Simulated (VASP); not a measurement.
Crystal: Cu3Pd.

```xyz
4
Lattice="3.6970 0.0000 0.0000 0.0000 3.6970 0.0000 0.0000 0.0000 3.6590" Properties=species:S:1:pos:R:3 pbc="T T T"
Pd    0.0000    0.0000    0.0000
Cu    1.8485    1.8485    0.0000
Cu    1.8485    0.0000    1.8295
Cu    0.0000    1.8485    1.8295
```

```yaml
Program: VASP 6.6.1
Task: single point
Functional: PBE
Potentials_or_basis: VASP PAW PBE potentials, release 64 (Pd, Cu)
Cutoff: 520 eV
k_mesh: 7 × 7 × 7
Occupations: fermi-dirac, width 0.05 eV
Spin: no spin polarisation
```

On this cell: pressure 5.1 GPa; largest force under 0.003 eV/Å; band gap on the k mesh none (metal or under the smearing width).

The same run follows on a disturbed copy (atoms moved at random, drawn with an rms of 0.05 Å):

```xyz
4
Lattice="3.6970 0.0000 0.0000 0.0000 3.6970 0.0000 0.0000 0.0000 3.6590" Properties=species:S:1:pos:R:3 pbc="T T T"
Pd   -0.0330    0.0406    0.0155
Cu    1.8071    1.8094   -0.0141
Cu    1.8607   -0.0333    1.8379
Cu   -0.0060    1.7935    1.8062
```

What changes?

The energy (extrapolated to zero smearing) moves by +13.8 meV/atom; pressure 5.7 GPa; largest force 0.993 eV/Å; band gap on the k mesh none (metal or under the smearing width).

Forces on the atoms (eV/Å):
```
Pd   0.198 -0.938 -0.256
Cu   0.131  0.436  0.028
Cu  -0.287 -0.090 -0.016
Cu  -0.042  0.593  0.244
```

Stress tensor (GPa, compression positive):
```
 5.46  0.17 -0.05
 0.17  5.51  0.36
-0.05  0.36  6.16
```

Of two timed runs behind this (PBE single point; inputs of 4 atoms), the shorter took 54 s of wall time and the longer 4 min, on one MPI rank of Intel Xeon Platinum 8375C (Ice Lake). Launch command: `mpirun -np 1 vasp_std > vasp.out`. The hosts were shared with other jobs, which can slow a run.
